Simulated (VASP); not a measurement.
The system is SnSeS.

```
Sn Se S
1.0
     3.76020    0.00000    0.00000
    -1.88010    3.25643    0.00000
     0.00000    0.00000    6.36403
Sn Se S
1 1 1
Direct
  0.33333 0.66667 0.00765
  0.00000 0.00000 0.75771
  0.66667 0.33333 0.23464
```

The cell comes from a database or a generator and needn't be the stable form of this composition.

* Program: VASP 6.6.1
* Task: relaxation of cell and atoms
* Functional: PBE
* Potentials or basis: VASP PAW PBE potentials, release 64 (Sn_d, Se, S)
* Cutoff: 600 eV
* k mesh: 9 × 9 × 4
* Occupations: gaussian, width 0.02 eV
* Spin: no spin polarisation

At the start: pressure 2.0 GPa; volume 25.98 Å³/atom.

Question: How do energy, volume and symmetry change on relaxing?

Answer: Over 20 steps the energy falls by 7.1 meV/atom and the volume is 28.53 Å³/atom (+9.8 %); space group P3m1 (No. 156, to 0.05 Å).

Step by step:
```tsv
step	energy change (eV)	largest force (eV/Å)	pressure (GPa)	volume (Å³)
1	0.0000	0.2756	1.98	77.93
2	-0.0053	0.3028	-1.32	81.61
3	-0.0140	0.0581	0.05	79.95
4	-0.0143	0.0506	0.05	80.06
5	-0.0152	0.0576	0.03	80.40
6	-0.0165	0.0930	0.01	81.08
7	-0.0173	0.2219	0.00	82.45
8	-0.0174	0.2173	-0.01	82.50
9	-0.0178	0.2036	-0.01	82.65
10	-0.0185	0.1762	-0.02	82.96
11	-0.0197	0.1212	-0.04	83.58
12	-0.0209	0.0184	-0.05	84.81
13	-0.0211	0.0394	-0.04	85.32
14	-0.0212	0.0295	-0.02	85.38
15	-0.0213	0.0078	0.03	85.52
16	-0.0213	0.0032	0.03	85.55
17	-0.0213	0.0041	0.03	85.55
18	-0.0213	0.0060	0.03	85.53
19	-0.0213	0.0046	0.03	85.54
20	-0.0214	0.0034	0.00	85.59
```

Final structure:
```yaml
crystal:
  lattice:
    - [3.78704, 0.00000, 0.00000]
    - [-1.89352, 3.27967, 0.00000]
    - [0.00000, 0.00000, 6.89085]
  atoms:
    - { symbol: Sn, position: [0.33333, 0.66667, 0.00736] }
    - { symbol: Se, position: [0.00000, 0.00000, 0.77325] }
    - { symbol: S, position: [0.66667, 0.33333, 0.21940] }
```

Caveat: this functional lacks dispersion, which binds the layers, so the pressure and a relaxed spacing across them are unreliable.

Run time: the PBE cell relaxation behind this (3 atoms in its input) took 8.5 min on one MPI rank of AMD EPYC 9R45 (Zen 5). Launch command: `mpirun -np 1 vasp_std > vasp.out`. The host was shared with other jobs, which can slow a run.
